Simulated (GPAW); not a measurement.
# FeO (Wuestite) (Fm-3m) in GPAW: a series of runs

The runs below take FeO (Wuestite) through relaxation of cell and atoms, with RPBE, revPBE.

All numbers are computed with GPAW 26.7.0; they aren't measurements. Logs are shortened: lines on timing, memory, paths and dates and some standing lists are left out, and cuts for length are marked. The log counts tension as positive stress, the text compression.

## (1) The crystal as given

It takes space group Fm-3m (No. 225, cubic). Conventional cell: a = 4.311 Å, b = 4.311 Å, c = 4.311 Å, α = 90.00°, β = 90.00°, γ = 90.00°. Fe (site symmetry m-3m) is surrounded by 6 O at 2.16 Å. Around O (site symmetry m-3m) lie 6 Fe at 2.16 Å.

## (2) Relaxation of cell and atoms, RPBE, collinear spin, ferromagnetic start

Contents of run.py:

```python
from ase.filters import FrechetCellFilter
from ase.io import read, write
from ase.optimize import FIRE
from gpaw import GPAW, PW

atoms = read('FeO.xyz')
atoms.set_initial_magnetic_moments([3.0, 0.0])

calc = GPAW(mode=PW(800),
            xc='RPBE',
            kpts={'size': (11, 11, 11), 'gamma': True},
            occupations={'name': 'fermi-dirac', 'width': 0.05},
            nbands=17,
            convergence={'density': 1e-05, 'forces': 0.0001},
            maxiter=150,
            txt='gpaw.txt')
atoms.calc = calc
opt = FIRE(FrechetCellFilter(atoms), trajectory='relax.traj', logfile='-')
done = opt.run(fmax=0.02, steps=40)
calc.write('gs.gpw')
write('result.traj', atoms)
print('Converged:', done)
print('Cell:', atoms.cell.cellpar().round(4))
print('Volume:', round(atoms.get_volume(), 4))
print(atoms.get_scaled_positions().round(5))
```

Contents of FeO.xyz:

```xyz
2
Lattice="0.0000000000 2.1554000000 2.1554000000 2.1554000000 0.0000000000 2.1554000000 2.1554000000 2.1554000000 0.0000000000" Properties=species:S:1:pos:R:3 pbc="T T T"
Fe     0.0000000000      0.0000000000      0.0000000000
O      2.1554000000      2.1554000000      2.1554000000
```

Potentials or basis: the program's PAW data sets (release 1.2.1) made for this functional, pw.

Started as:

```sh
OMP_NUM_THREADS=1 python run.py
```

gpaw.txt:

```text
__  _  _
 | _ |_)|_||  |
 |__||  | ||/\| - 26.7.0

Input parameters:
  mode=PW(ecut=800.0),
  convergence={'density': 1e-05, 'forces': 0.0001},
  kpts=MonkhorstPack(size=(11, 11, 11), gamma=True),
  maxiter=150,
  nbands=17,
  occupations=Occupations(name='fermi-dirac', width=0.05),
  xc=XC(name='RPBE')

Diagonalizing LCAO Hamiltonian
Converting LCAO to pw mode

              O

       Fe

Atoms  # Å, Bohr magnetons
|   | symbol |        x |        y |        z |    initial magnetic moments |
|---|--------|----------|----------|----------|-----------------------------|
| 0 |     Fe | 0.000000 | 0.000000 | 0.000000 | ( 0.0000,  0.0000,  3.0000) |
| 1 |      O | 2.155400 | 2.155400 | 2.155400 | ( 0.0000,  0.0000,  0.0000) |

Unit cell  # Å
| periodic |        x |        y |        z |  lengths |    angles |
|----------|----------|----------|----------|----------|-----------|
|      yes | 0.000000 | 2.155400 | 2.155400 | 3.048196 | 60.000000 |
|      yes | 2.155400 | 0.000000 | 2.155400 | 3.048196 | 60.000000 |
|      yes | 2.155400 | 2.155400 | 0.000000 | 3.048196 | 60.000000 |
[... 836 lines left out ...]
Atoms  # Å, Bohr magnetons
|   | symbol |         x |         y |         z |    initial magnetic moments |
|---|--------|-----------|-----------|-----------|-----------------------------|
| 0 |     Fe | -0.000000 | -0.000000 | -0.000000 | ( 0.0000,  0.0000,  3.5592) |
| 1 |      O |  2.178719 |  2.178719 |  2.178719 | ( 0.0000,  0.0000,  0.2301) |

Unit cell  # Å
| periodic |         x |         y |        z |  lengths |    angles |
|----------|-----------|-----------|----------|----------|-----------|
|      yes | -0.000000 |  2.178719 | 2.178719 | 3.081175 | 60.000000 |
|      yes |  2.178719 | -0.000000 | 2.178719 | 3.081175 | 60.000000 |
|      yes |  2.178719 |  2.178719 | 0.000000 | 3.081175 | 60.000000 |

Number of symmetries: 48
Symmetry operations  # r_c * U_cc + t_c -> r_c
|    | kind |            matrix            |
|----|------|------------------------------|
|  0 |  σ   |  1, 0, 0,  1, 0,-1,  1,-1, 0 |
|  1 |  C2  |  1, 0, 0,  1,-1, 0,  1, 0,-1 |
|  2 |  E   |  1, 0, 0,  0, 1, 0,  0, 0, 1 |
|  3 |  σ   |  1, 0, 0,  0, 0, 1,  0, 1, 0 |
|  4 |  C4  |  1, 0,-1,  1, 0, 0,  1,-1, 0 |
|  5 |  S6  |  1, 0,-1,  1,-1, 0,  1, 0, 0 |
|  6 |  σ   |  1, 0,-1,  0, 1,-1,  0, 0,-1 |
|  7 |  C3  |  1, 0,-1,  0, 0,-1,  0, 1,-1 |
|  8 |  S6  |  1,-1, 0,  1, 0, 0,  1, 0,-1 |
[... 237 lines left out ...]
Stress tensor  # eV/Ang^3
|         x |         y |         z |
|-----------|-----------|-----------|
| -0.003789 | -0.000000 | -0.000000 |
| -0.000000 | -0.003789 | -0.000000 |
| -0.000000 | -0.000000 | -0.003789 |

Forces  # eV/Ang
|       x |        y |        z |
|---------|----------|----------|
| 0.00000 |  0.00000 | -0.00000 |  # Fe   0
| 0.00000 | -0.00000 |  0.00000 |  # O    1

Interpolating wave functions to new cell

              O

[... 14 lines left out ...]

Number of symmetries: 48
Symmetry operations  # r_c * U_cc + t_c -> r_c
|    | kind |            matrix            |
|----|------|------------------------------|
|  0 |  σ   |  1, 0, 0,  1, 0,-1,  1,-1, 0 |
|  1 |  C2  |  1, 0, 0,  1,-1, 0,  1, 0,-1 |
|  2 |  E   |  1, 0, 0,  0, 1, 0,  0, 0, 1 |
|  3 |  σ   |  1, 0, 0,  0, 0, 1,  0, 1, 0 |
|  4 |  C4  |  1, 0,-1,  1, 0, 0,  1,-1, 0 |
|  5 |  S6  |  1, 0,-1,  1,-1, 0,  1, 0, 0 |
|  6 |  σ   |  1, 0,-1,  0, 1,-1,  0, 0,-1 |
|  7 |  C3  |  1, 0,-1,  0, 0,-1,  0, 1,-1 |
|  8 |  S6  |  1,-1, 0,  1, 0, 0,  1, 0,-1 |
[... 237 lines left out ...]
Stress tensor  # eV/Ang^3
|         x |         y |         z |
|-----------|-----------|-----------|
|  0.012274 | -0.000000 | -0.000000 |
| -0.000000 |  0.012274 | -0.000000 |
| -0.000000 | -0.000000 |  0.012274 |

Forces  # eV/Ang
|        x |       y |       z |
|----------|---------|---------|
| -0.00000 | 0.00000 | 0.00000 |  # Fe   0
| -0.00000 | 0.00000 | 0.00000 |  # O    1

Interpolating wave functions to new cell

              O
[... 202 lines left out ...]
SCF iterations
|iter     | |      energy | eigst |  dens |force |  magmom |
|---------|-|-------------|-------|-------|------|---------|
|iter:   1| |  -15.136628 | -5.09 |       |      |  +4.0015|
|iter:   2| |  -15.136636 | -7.48c| -3.21 |      |  +4.0015|
|iter:   3| |  -15.136707c| -6.34 | -3.25 |      |  +4.0015|
|iter:   4| |  -15.136724c| -7.51c| -3.69 |      |  +4.0015|
|iter:   5| |  -15.136727c| -8.36c| -4.00 |      |  +4.0015|
|iter:   6| |  -15.136729c| -8.26c| -4.18 |      |  +4.0015|
|iter:   7| |  -15.136729c| -9.32c| -5.26c|      |  +4.0015|
|iter:   8| |  -15.136729c| -9.47c| -5.64c|-24.84c|  +4.0015|
[... 609 lines left out ...]
No gap
No difference between direct/indirect transitions

Stress tensor  # eV/Ang^3
|        x |         y |         z |
|----------|-----------|-----------|
| 0.009385 |  0.000000 |  0.000000 |
| 0.000000 |  0.009385 | -0.000000 |
| 0.000000 | -0.000000 |  0.009385 |

Forces  # eV/Ang
|       x |        y |       z |
|---------|----------|---------|
| 0.00000 | -0.00000 | 0.00000 |  # Fe   0
| 0.00000 | -0.00000 | 0.00000 |  # O    1

Interpolating wave functions to new cell

              O
[... 546 lines left out ...]
Stress tensor  # eV/Ang^3
|         x |         y |         z |
|-----------|-----------|-----------|
|  0.005443 | -0.000000 |  0.000000 |
| -0.000000 |  0.005443 | -0.000000 |
|  0.000000 | -0.000000 |  0.005443 |

Forces  # eV/Ang
|        x |       y |       z |
|----------|---------|---------|
|  0.00000 | 0.00000 | 0.00000 |  # Fe   0
| -0.00000 | 0.00000 | 0.00000 |  # O    1

Interpolating wave functions to new cell

              O

       Fe

Atoms  # Å, Bohr magnetons
|   | symbol |         x |         y |         z |    initial magnetic moments |
|---|--------|-----------|-----------|-----------|-----------------------------|
| 0 |     Fe | -0.000000 | -0.000000 | -0.000000 | ( 0.0000,  0.0000,  3.5606) |
| 1 |      O |  2.183303 |  2.183303 |  2.183303 | ( 0.0000,  0.0000,  0.2259) |

Unit cell  # Å
| periodic |        x |        y |         z |  lengths |    angles |
|----------|----------|----------|-----------|----------|-----------|
|      yes | 0.000000 | 2.183303 |  2.183303 | 3.087657 | 60.000000 |
|      yes | 2.183303 | 0.000000 |  2.183303 | 3.087657 | 60.000000 |
|      yes | 2.183303 | 2.183303 | -0.000000 | 3.087657 | 60.000000 |

Number of symmetries: 48
Symmetry operations  # r_c * U_cc + t_c -> r_c
|    | kind |            matrix            |
|----|------|------------------------------|
|  0 |  σ   |  1, 0, 0,  1, 0,-1,  1,-1, 0 |
|  1 |  C2  |  1, 0, 0,  1,-1, 0,  1, 0,-1 |
|  2 |  E   |  1, 0, 0,  0, 1, 0,  0, 0, 1 |
|  3 |  σ   |  1, 0, 0,  0, 0, 1,  0, 1, 0 |
|  4 |  C4  |  1, 0,-1,  1, 0, 0,  1,-1, 0 |
|  5 |  S6  |  1, 0,-1,  1,-1, 0,  1, 0, 0 |
|  6 |  σ   |  1, 0,-1,  0, 1,-1,  0, 0,-1 |
|  7 |  C3  |  1, 0,-1,  0, 0,-1,  0, 1,-1 |
|  8 |  S6  |  1,-1, 0,  1, 0, 0,  1, 0,-1 |
[... 524 lines left out ...]
Forces  # eV/Ang
|        x |       y |        z |
|----------|---------|----------|
|  0.00000 | 0.00000 |  0.00000 |  # Fe   0
| -0.00000 | 0.00000 | -0.00000 |  # O    1

# Writing to gs.gpw (mode='')
```

stdout:

```text
Step          Energy          fmax
FIRE:    0      -15.125807        0.419757
FIRE:    1      -15.131122        0.343141
FIRE:    2      -15.138272        0.206641
FIRE:    3      -15.143041        0.039188
FIRE:    4      -15.142758        0.128872
FIRE:    5      -15.142889        0.123491
FIRE:    6      -15.143020        0.113227
FIRE:    7      -15.143194        0.098263
FIRE:    8      -15.143373        0.079155
FIRE:    9      -15.143464        0.056772
FIRE:   10      -15.143567        0.031578
FIRE:   11      -15.143493        0.005095
Converged: True
Cell: [ 3.0852  3.0852  3.0852 60.     60.     60.    ]
Volume: 20.7656
[[0.  0.  0. ]
 [0.5 0.5 0.5]]
```

Run time: 5.4 min. Hardware: 1 thread of Intel Xeon Platinum 8488C (Sapphire Rapids), shared host; peak memory 0.38 GiB.

Results:

```yaml
Free_energy: -15.1435 eV
Relaxed_volume: 10.38 Å³/atom
Relaxed_cell: a = 3.085 Å, b = 3.085 Å, c = 3.085 Å, α = 60.00°, β = 60.00°, γ = 60.00°
Space_group_after_relaxing_to_0.05_Å: Fm-3m (No. 225)
Energy_gained_by_relaxing: 8.7 meV/atom
Ionic_steps: 12
Pressure_after_relaxing: -0.1 GPa
Band_gap_on_the_k_mesh: none (metal or under the smearing width)
Net_moment: 4.00 μB per cell
Site_moments: Fe +3.56; O +0.23 μB
```

Step by step:
| step | energy change (eV) | largest force (eV/Å) | pressure (GPa) | volume (Å³) |
| --- | --- | --- | --- | --- |
| 1 | 0.0000 | 0.0000 | 6.72 | 20.03 |
| 2 | -0.0053 | 0.0000 | 5.46 | 20.15 |
| 3 | -0.0123 | 0.0000 | 3.25 | 20.39 |
| 4 | -0.0169 | 0.0000 | 0.61 | 20.68 |
| 5 | -0.0165 | 0.0000 | -1.97 | 21.00 |
| 6 | -0.0166 | 0.0000 | -1.89 | 20.99 |
| 7 | -0.0168 | 0.0000 | -1.73 | 20.97 |
| 8 | -0.0170 | 0.0000 | -1.50 | 20.94 |
| 9 | -0.0172 | 0.0000 | -1.21 | 20.90 |
| 10 | -0.0173 | 0.0000 | -0.87 | 20.86 |
| 11 | -0.0174 | 0.0000 | -0.49 | 20.81 |
| 12 | -0.0173 | 0.0000 | -0.08 | 20.77 |

Final structure:
```
Fe O
1.0
     0.00000    2.18158    2.18158
     2.18158    0.00000    2.18158
     2.18158    2.18158    0.00000
Fe O
1 1
Cartesian
  0.0000 0.0000 0.0000
  2.1816 2.1816 2.1816
```

Levels at points of the mesh, in eV from the Fermi level:
Spin up:
```csv
k point,band 7,band 8,band 9,band 10,band 11,band 12
"(0.00, 0.00, 0.00)",-3.85,-3.75,-3.75,-0.26,15.14,16.60
```
Spin down:
| k point | band 2 | band 3 | band 4 | band 5 | band 6 | band 7 | band 8 | band 9 |
| --- | --- | --- | --- | --- | --- | --- | --- | --- |
| (0.00, 0.00, 0.00) | -3.32 | -3.32 | -3.32 | -0.69 | -0.69 | -0.69 | 0.27 | 0.27 |

Caveat: each step starts from the last one's moments, so a moment once lost doesn't come back; the real-space grid changes only in steps as the cell moves; a cell with one magnetic atom can't hold antiferromagnetic order, which such compounds often take; semilocal functionals often make such compounds metallic where correlation or magnetic order opens a gap, which also shifts bond lengths.

## (3) Relaxation of cell and atoms, revPBE, collinear spin, ferromagnetic start

run.py, as its differences from that of step 2:

```diff
@@ -1,3 +1,4 @@
+from ase import Atoms
 from ase.filters import FrechetCellFilter
-from ase.io import read, write
+from ase.io import write
 from ase.optimize import FIRE
@@ -5,3 +6,9 @@
 
-atoms = read('FeO.xyz')
+atoms = Atoms(['Fe', 'O'],
+              cell=[[0.0, 2.1554, 2.1554],
+                    [2.1554, 0.0, 2.1554],
+                    [2.1554, 2.1554, 0.0]],
+              scaled_positions=[[0.0, 0.0, 0.0],
+                                [0.5, 0.5, 0.5]],
+              pbc=True)
 atoms.set_initial_magnetic_moments([3.0, 0.0])
@@ -9,3 +16,3 @@
 calc = GPAW(mode=PW(800),
-            xc='RPBE',
+            xc='revPBE',
             kpts={'size': (11, 11, 11), 'gamma': True},
@@ -18,3 +25,3 @@
 opt = FIRE(FrechetCellFilter(atoms), trajectory='relax.traj', logfile='-')
-done = opt.run(fmax=0.02, steps=40)
+done = opt.run(fmax=0.05, steps=40)
 calc.write('gs.gpw')
```

Potentials or basis: the program's PAW data sets (release 1.2.1) made for this functional, pw.

Started as:

```sh
OMP_NUM_THREADS=1 python run.py
```

gpaw.txt:

```text
__  _  _
 | _ |_)|_||  |
 |__||  | ||/\| - 26.7.0

Input parameters:
  mode=PW(ecut=800.0),
  convergence={'density': 1e-05, 'forces': 0.0001},
  kpts=MonkhorstPack(size=(11, 11, 11), gamma=True),
  maxiter=150,
  nbands=17,
  occupations=Occupations(name='fermi-dirac', width=0.05),
  xc=XC(name='revPBE')

Diagonalizing LCAO Hamiltonian
Converting LCAO to pw mode

              O

       Fe

Atoms  # Å, Bohr magnetons
|   | symbol |        x |        y |        z |    initial magnetic moments |
|---|--------|----------|----------|----------|-----------------------------|
| 0 |     Fe | 0.000000 | 0.000000 | 0.000000 | ( 0.0000,  0.0000,  3.0000) |
| 1 |      O | 2.155400 | 2.155400 | 2.155400 | ( 0.0000,  0.0000,  0.0000) |

Unit cell  # Å
| periodic |        x |        y |        z |  lengths |    angles |
|----------|----------|----------|----------|----------|-----------|
|      yes | 0.000000 | 2.155400 | 2.155400 | 3.048196 | 60.000000 |
|      yes | 2.155400 | 0.000000 | 2.155400 | 3.048196 | 60.000000 |
|      yes | 2.155400 | 2.155400 | 0.000000 | 3.048196 | 60.000000 |

Number of symmetries: 48
Symmetry operations  # r_c * U_cc + t_c -> r_c
|    | kind |            matrix            |
|----|------|------------------------------|
|  0 |  σ   |  1, 0, 0,  1, 0,-1,  1,-1, 0 |
[... 556 lines left out ...]
|----------|-----------|----------|----------|----------|-----------|
|      yes | -0.000000 | 2.165268 | 2.165268 | 3.062152 | 60.000000 |
|      yes |  2.165268 | 0.000000 | 2.165268 | 3.062152 | 60.000000 |
|      yes |  2.165268 | 2.165268 | 0.000000 | 3.062152 | 60.000000 |

Number of symmetries: 48
Symmetry operations  # r_c * U_cc + t_c -> r_c
|    | kind |            matrix            |
|----|------|------------------------------|
|  0 |  σ   |  1, 0, 0,  1, 0,-1,  1,-1, 0 |
|  1 |  C2  |  1, 0, 0,  1,-1, 0,  1, 0,-1 |
|  2 |  E   |  1, 0, 0,  0, 1, 0,  0, 0, 1 |
|  3 |  σ   |  1, 0, 0,  0, 0, 1,  0, 1, 0 |
|  4 |  C4  |  1, 0,-1,  1, 0, 0,  1,-1, 0 |
|  5 |  S6  |  1, 0,-1,  1,-1, 0,  1, 0, 0 |
|  6 |  σ   |  1, 0,-1,  0, 1,-1,  0, 0,-1 |
|  7 |  C3  |  1, 0,-1,  0, 0,-1,  0, 1,-1 |
|  8 |  S6  |  1,-1, 0,  1, 0, 0,  1, 0,-1 |
[... 254 lines left out ...]
       Fe

Atoms  # Å, Bohr magnetons
|   | symbol |         x |        y |         z |    initial magnetic moments |
|---|--------|-----------|----------|-----------|-----------------------------|
| 0 |     Fe | -0.000000 | 0.000000 | -0.000000 | ( 0.0000,  0.0000,  3.5560) |
| 1 |      O |  2.173395 | 2.173395 |  2.173395 | ( 0.0000,  0.0000,  0.2313) |

Unit cell  # Å
| periodic |         x |         y |         z |  lengths |    angles |
|----------|-----------|-----------|-----------|----------|-----------|
|      yes | -0.000000 |  2.173395 |  2.173395 | 3.073644 | 60.000000 |
|      yes |  2.173395 | -0.000000 |  2.173395 | 3.073644 | 60.000000 |
|      yes |  2.173395 |  2.173395 | -0.000000 | 3.073644 | 60.000000 |

Number of symmetries: 48
Symmetry operations  # r_c * U_cc + t_c -> r_c
|    | kind |            matrix            |
|----|------|------------------------------|
|  0 |  σ   |  1, 0, 0,  1, 0,-1,  1,-1, 0 |
|  1 |  C2  |  1, 0, 0,  1,-1, 0,  1, 0,-1 |
|  2 |  E   |  1, 0, 0,  0, 1, 0,  0, 0, 1 |
|  3 |  σ   |  1, 0, 0,  0, 0, 1,  0, 1, 0 |
|  4 |  C4  |  1, 0,-1,  1, 0, 0,  1,-1, 0 |
|  5 |  S6  |  1, 0,-1,  1,-1, 0,  1, 0, 0 |
|  6 |  σ   |  1, 0,-1,  0, 1,-1,  0, 0,-1 |
|  7 |  C3  |  1, 0,-1,  0, 0,-1,  0, 1,-1 |
|  8 |  S6  |  1,-1, 0,  1, 0, 0,  1, 0,-1 |
[... 244 lines left out ...]
Forces  # eV/Ang
|        x |        y |        z |
|----------|----------|----------|
| -0.00000 | -0.00000 |  0.00000 |  # Fe   0
|  0.00000 | -0.00000 | -0.00000 |  # O    1

# Writing to gs.gpw (mode='')
```

Run time: 90 s. Hardware: 1 thread of Intel Xeon Platinum 8488C (Sapphire Rapids), shared host; peak memory 0.26 GiB.

Results:

```
Free energy                            : -15.2460 eV
Relaxed volume                         : 10.27 Å³/atom
Relaxed cell                           : a = 3.074 Å, b = 3.074 Å, c = 3.074 Å, α = 60.00°, β = 60.00°, γ = 60.00°
Space group after relaxing (to 0.05 Å) : Fm-3m (No. 225)
Energy gained by relaxing              : 5.2 meV/atom
Ionic steps                            : 4
Pressure after relaxing                : 0.4 GPa
Band gap on the k mesh                 : none (metal or under the smearing width)
Net moment                             : 4.00 μB per cell
Site moments                           : Fe +3.56; O +0.23 μB
```

Step by step:
```csv
step,energy change (eV),largest force (eV/Å),pressure (GPa),volume (Å³)
1,0.0000,0.0000,5.19,20.03
2,-0.0032,0.0000,4.22,20.12
3,-0.0077,0.0000,2.52,20.30
4,-0.0104,0.0000,0.45,20.53
```

Final structure:
```cif
data_structure
_symmetry_space_group_name_H-M 'P 1'
_symmetry_Int_Tables_number 1
_cell_length_a 3.0736
_cell_length_b 3.0736
_cell_length_c 3.0736
_cell_angle_alpha 60.000
_cell_angle_beta 60.000
_cell_angle_gamma 60.000
_cell_volume 20.53
loop_
_atom_site_label
_atom_site_type_symbol
_atom_site_fract_x
_atom_site_fract_y
_atom_site_fract_z
_atom_site_occupancy
Fe1 Fe 0.00000 0.00000 0.00000 1
O1 O 0.50000 0.50000 0.50000 1
```

Caveat: each step starts from the last one's moments, so a moment once lost doesn't come back; the real-space grid changes only in steps as the cell moves; a cell with one magnetic atom can't hold antiferromagnetic order, which such compounds often take; semilocal functionals often make such compounds metallic where correlation or magnetic order opens a gap, which also shifts bond lengths. Zero-point motion and thermal expansion aren't in these numbers.
